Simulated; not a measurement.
# HfOs in the CsCl-type structure

**What was measured.** A cell as deposited of cubic HfOs (space group Pm-3m), temperature not stated, from the Crystallography Open Database (1959), has a = 3.239 Å and 16.99 Å³/atom.

Computed with an electronic-structure code (plane waves, PAW, 420 eV cutoff): PBE, scalar-relativistic, no spin polarisation, 10×10×10 k-mesh, Gaussian smearing of 0.05 eV; PAW files: the program's generated set soft_2.

```
Hf Os
1.0
     3.25962    0.00000    0.00000
     0.00000    3.25962    0.00000
     0.00000    0.00000    3.25962
Hf Os
1 1
Direct
  0.00000 0.00000 0.00000
  0.50000 0.50000 0.50000
```

The start was a prototype's sites filled with these elements; the Crystallography Open Database holds the compound in this structure.

The cell above was scaled in volume, its shape and atoms being fixed by the lattice's symmetry. Energies are counted from the cell above.

Cell and atoms are those of this level's equilibrium.

| V (Å³/atom) | ΔE (meV/atom) | P from the stress (GPa) |
| --- | --- | --- |
| 16.365 | 38.47 | 13.74 |
| 16.624 | 19.75 | 9.55 |
| 16.971 | 4.68 | 4.50 |
| 17.317 | 0.00 | 0.00 |
| 17.663 | 4.36 | -4.08 |
| 18.010 | 17.34 | -7.92 |
| 18.529 | 51.46 | -12.95 |
| 19.049 | 100.37 | -17.14 |

Task: Do the energies and the pressures agree? Compare −ΔE/ΔV between neighbouring points (1 meV/Å³ = 0.1602 GPa) with the mean of their pressures.

Result: 
| interval (Å³/atom) | −ΔE/ΔV (GPa) | mean P (GPa) |
| --- | --- | --- |
| 16.36 to 16.62 | 11.5 | 11.6 |
| 16.62 to 16.97 | 7.0 | 7.0 |
| 16.97 to 17.32 | 2.2 | 2.2 |
| 17.32 to 17.66 | -2.0 | -2.0 |
| 17.66 to 18.01 | -6.0 | -6.0 |
| 18.01 to 18.53 | -10.5 | -10.4 |
| 18.53 to 19.05 | -15.1 | -15.0 |
They differ by 0.10 GPa at most.

Task: What do the two routes give for V0, B0 and B0′?

Result: A third-order Birch–Murnaghan fit of the energies: V0 = 17.32 Å³/atom, B0 = 216 GPa, B0′ = 3.7. A polynomial of P in ln V, with B = −dP/d ln V at P = 0: V0 = 17.32 Å³/atom, B0 = 217 GPa, B0′ = 3.9.

B0·V0 = 216.1 GPa × 17.32 Å³ = 23.36 eV/atom sets the scale: near the minimum ΔE ≈ ½ B0 V0 x², with x = V/V0 − 1, and a pressure of 2.2 GPa squeezes the volume by about 1 %. At the ends of the curve: x = −5.5 % predicts 35.3 meV/atom and the run gives 38.5; x = +10.0 % predicts 116.8 meV/atom and the run gives 100.4. Compression costs more and expansion less than the parabola says, since the crystal stiffens as it shrinks; B0′ measures that.

**Comparison.** The computed cell (3.260 Å, 17.32 Å³/atom) differs from the database's by +1.9 % in volume, about +0.6 % in length. PBE usually overestimates volumes by a few per cent. Spin–orbit coupling, left out, also moves the volume of such heavy elements' compounds.

Spin–orbit coupling, which matters for such heavy elements, is left out. The run is a metal.

The matching energy and stress curves show that HfOs is stiff under uniform compression, with a bulk modulus near 216 GPa. Their agreement also suggests that little Pulay stress remains from the finite basis, though it does not test the functional itself. The stiffness probably comes from Hf–Os d–d bonding. Combining a group 4 and a group 8 metal gives an average d-band filling close to that of group 6, where bonding states are largely occupied and antibonding ones largely empty. The curve is asymmetric because compression sharply raises the kinetic energy and the repulsion between overlapping shells, whereas bonding weakens more gradually on expansion.

The computed volume is that of a static lattice, so zero-point motion and thermal expansion would probably increase it slightly and widen the gap to the measured cell. Because only the volume of a single structure was varied, the minimum establishes neither resistance to shear nor stability against other phases.

Run times: 8 of the runs behind this (PBE single point; inputs of 2 atoms) took 1.5 to 12 s of wall time each (median 1.7 s), on 2 threads (processor not recorded). The program was a development build.
